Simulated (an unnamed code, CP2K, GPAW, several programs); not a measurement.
**Many methods on one cell: AlH₃ (R-3c)**

AlH₃ (started from an entry of an open crystallographic database) with hydrogen sites as listed, relaxed with r2SCAN in the unnamed code, was computed with several methods. Space group R-3c (No. 167), trigonal; conventional cell a = 4.433 Å, c = 11.761 Å, 8.34 Å³ an atom. Al has 6 H at 1.71 Å; H has 2 Al at 1.71 Å. The values are computed, spin-unpolarised, and not measurements.

```
Al H
1.0
     2.21663    1.27977    3.92035
    -2.21663    1.27977    3.92035
     0.00000   -2.55954    3.92035
Al H
2 6
Direct
  0.00000 0.00000 0.00000
  0.50000 0.50000 0.50000
  0.87725 0.62275 0.25000
  0.25000 0.87725 0.62275
  0.62275 0.25000 0.87725
  0.12275 0.37725 0.75000
  0.75000 0.12275 0.37725
  0.37725 0.75000 0.12275
```

Gaps and times are for a single point on this cell; volume and bulk modulus come from each method's own relaxation or energy curve at fixed shape, which is too stiff where a cell has free coordinates or axes. Times are rough, from shared hosts (Arm Neoverse V1), and each method has its own mesh and cell size. A double dagger marks a value from a curve with shape and coordinates held. Gaps from k meshes are read at a limited set of points (mesh, symmetry points, PBE's band edges), so each method's own least gap may be somewhat smaller. Minimal bases can be far off for gaps. GLLB-SC's gap includes the derivative discontinuity. d marks a direct gap, i an indirect one (no mark: not told apart), a dash a value that wasn't computed or didn't pass its checks.

```tsv
method	kind	gap (eV)	own volume (Å³/atom)	bulk modulus (GPa)	atoms computed	processor time
light PBE (260 eV, its own mesh)	light plane-wave	2.33 i	8.65‡	73‡	8	0.94 s
PBE	semilocal	2.35 i	8.60	71‡	8	4.2 s
r2SCAN	semilocal	3.01 i	8.34	78‡	8	11 s
PBE/SZV (CP2K)	small basis	0.31 i	8.89‡	71‡	8	–
GLLB-SC (GPAW)	model potential	5.32	–	–	8	–
PBE/DZVP (CP2K)	small basis	2.29 i	8.41‡	76‡	8	–
```

Against r2SCAN (3.01 eV) the nearest gap at the points sampled is that of PBE (-0.66 eV) and the farthest that of PBE/SZV (CP2K) (-2.70 eV). r2SCAN is only a yardstick of convenience: semilocal gaps usually lie below measured ones, which GLLB-SC and hybrids aim to mend.

Volumes against r2SCAN's: PBE +3.1 %.
